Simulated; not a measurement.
**SrFeO₂: single run**

The command:

```bash
dft run input.yaml --threads 1 --pin off --max-ram 2560MiB --backend cpu --events-out ev --progress --plain --runs-dir out
```

The input file (plane waves):

```yaml
crystal:
  lattice:
    - [3.970672, 0.0, 0.0]
    - [0.0, 3.970672, 0.0]
    - [0.0, 0.0, 3.45705]
  atoms:
    - { symbol: Sr, position: [0.5, 0.5, 0.5] }
    - { symbol: Fe, position: [0.0, 0.0, 0.0] }
    - { symbol: O, position: [0.5, 0.0, 0.0] }
    - { symbol: O, position: [0.0, 0.5, 0.0] }
  symmetry: { tolerance: 0.0003 }
kpoints:
  mp_grid: { grid: [5, 5, 5], shift: [0, 0, 0] }
magnetization:
  spin_polarized: false
scf:
  occupations: { method: cold, width: 0.0348 }
hamiltonian:
  pseudopotentials: { kind: paw }
  xc: r2scan
basis:
  ecutwfc: 500
output:
  forces: true
  stress: true
  eigenvalues: true
accuracy: high
```

Origin of the cell: a database entry, scaled a little.

Output (shortened):

```
Pseudopotentials: kind: paw
Pseudopotential: Sr, paw, valence charge 10, recommended cutoff 500 eV (meta_gga), Sr.paw
Pseudopotential: Fe, paw, valence charge 16, recommended cutoff 500 eV (meta_gga), Fe.paw
Pseudopotential: O, paw, valence charge 6, recommended cutoff 500 eV (meta_gga), O.paw
Functional definition: r2SCAN
  exchange = r2scan_x(k0 = k0, k1 = k1, a1 = a1)
  correlation = r2scan_c
Crystal: 4 atoms, lattice volume = 54.505 Å³
Basis set: ecut = 500 eV, 1381 PW (Γ), exchange–correlation on 180×180×150 points (125 copies of the dense FFT grid, shifted against one another)
Bands: 23, of which v1, the nominal top of the filled ones, is band 19 counted from 1 (18 counted from 0)
Symmetry: 16 space group operations
[… 11 lines left out …]
Initial density: superposition of atomic densities (neutral atoms: chi_scale 0, normalization atom), corrected by the library's trained network
Functional: x = r2scan, c = r2scan; τ floored in thin density (d = 2e-4 eV/Å³)
SCF iter   1: F=—  HF=-9179.777763 eV  Δρ=2.13e-2  dr2=6.88e-2  dr2_τ=1.41e-1
SCF iter   2: F=—  HF=-9179.968165 eV  S|Δr|=    0.00e0  Δρ=1.57e-2  dr2=4.99e-2  dr2_τ=2.93e-3  defer=3
SCF iter   3: F=—  HF=-9179.975419 eV  S|Δr|=    0.00e0  Δρ=1.01e-2  dr2=3.57e-2  dr2_τ=8.32e-4  defer=3
SCF iter   4: F=—  HF=-9179.971940 eV  S|Δr|=    0.00e0  Δρ=4.09e-3  dr2=2.88e-3  dr2_τ=2.64e-4  defer=3
SCF iter   5: F=—  HF=-9179.971811 eV  S|Δr|=    0.00e0  Δρ=1.19e-3  dr2=4.95e-4  dr2_τ=2.84e-5  defer=3
SCF iter   6: F=—  HF=-9179.971912 eV  S|Δr|=    0.00e0  Δρ=6.20e-4  dr2=1.90e-4  dr2_τ=8.67e-6  defer=3
SCF iter   7: F=—  HF=-9179.971896 eV  S|Δr|=    0.00e0  Δρ=2.20e-4  dr2=2.16e-5  dr2_τ=2.85e-6  defer=3
SCF iter   8: F=—  HF=-9179.971891 eV  S|Δr|=    0.00e0  Δρ=1.24e-4  dr2=7.76e-6  dr2_τ=9.87e-8  defer=3
SCF iter   9: F=—  HF=-9179.971890 eV  S|Δr|=    0.00e0  Δρ=2.60e-5  dr2=2.54e-7  dr2_τ=1.05e-8  defer=3
SCF iter  10: F=—  HF=-9179.971890 eV  S|Δr|=    0.00e0  Δρ=2.25e-5  dr2=2.59e-7  dr2_τ=6.48e-9
SCF iter  11: F=-9179.971890 eV  HF=-9179.971890 eV  S|Δr|=    0.00e0  Δρ=7.62e-6  dr2=3.07e-8  dr2_τ=9.82e-10
SCF iter  12: F=—  HF=-9179.971890 eV  S|Δr|=    0.00e0  Δρ=1.41e-6  dr2=1.46e-9  dr2_τ=5.79e-11
SCF iter  13: F=—  HF=-9179.971890 eV  S|Δr|=    0.00e0  Δρ=4.85e-7  dr2=1.17e-10  dr2_τ=1.63e-12
SCF iter  14: F=-9179.971890 eV  HF=-9179.971890 eV  S|Δr|=    0.00e0  Δρ=1.28e-7  dr2=7.44e-12  dr2_τ=1.99e-13
SCF 1 converged in 14 iterations: F = -9179.971890 eV  dr2 = 7.44e-12
SCF converged after 14 iterations
Stability not checked: this state was not tested for a lower state beside it, because cold or Methfessel-Paxton smearing, or corrected tetrahedra, fill the levels in a way that the test cannot read (fill_not_monotonic; […]
Free energy (F): -9179.971890 eV
Harris-Foulkes:  -9179.971890 eV  (|F-HF|=5.46e-12)
Internal energy: -9179.970422 eV  (E = F + TS)
E sigma→0 (E₀):  -9179.971401 eV
Entropy (-TS):   -0.001468 eV (-0.367 meV/atom)
Fermi energy:    10.485455 eV
--- Per-component energies (eV) ---
  E_band       = -408.142086
  E_kinetic    = 943.812731
  E_local      = -4121.540503  (includes V_loc(G=0)·N_el)
  E_nonlocal   = 520.010337
  E_hartree    = 1601.497007
  E_xc         = -422.486633
  E_vxc        = -554.881090  (∫ρ·V_xc dr)
  E_paw        = -4412.079152  (= ΣΔE_a)
  E_vpaw       = -433.174528  (= ΣTr[D̂ρ^β])
  E_aug_tail   = 0.002245  (compensation charges beyond the density's cutoff)
  E_vtau       = 34.634807  (kinetic-family band-sum trace: ∫τ·v_τ [+ j·A + Jᵃ·Aᵃ] dr)
  E_ewald      = -3288.687061
  E_core_change = -0.499393  (= ΣΔE_core)
  E_smearing   = -0.001468  (= −TS)
  Σ components = -9179.971890   (vs F -9179.971890, Δ=0.00e0)
--- Forces (eV/Å), atoms counted from 1 ---
  atom   1  Sr    -0.000000    -0.000000     0.000000
  atom   2  Fe     0.000000     0.000000     0.000000
  atom   3  O      0.000000     0.000000     0.000000
  atom   4  O      0.000000    -0.000000     0.000000
  max |Σ_I F_I| component: 0.0 eV/Å
--- Stress (GPa, compression-positive) ---
      -18.772419       0.000000       0.000000
        0.000000     -18.772419       0.000000
        0.000000       0.000000      -1.084149
  P = ⅓ Tr σ = -12.8763 GPa (-128.763 kbar)
```

Caveats: no spin polarisation, so a magnetic state may lie lower; the k mesh is coarse if the cell is a metal.

It ran for 7.6 s on 1 thread of Arm Neoverse V2, with other jobs on the host, peak memory 0.68 GiB, from the program's own first density.
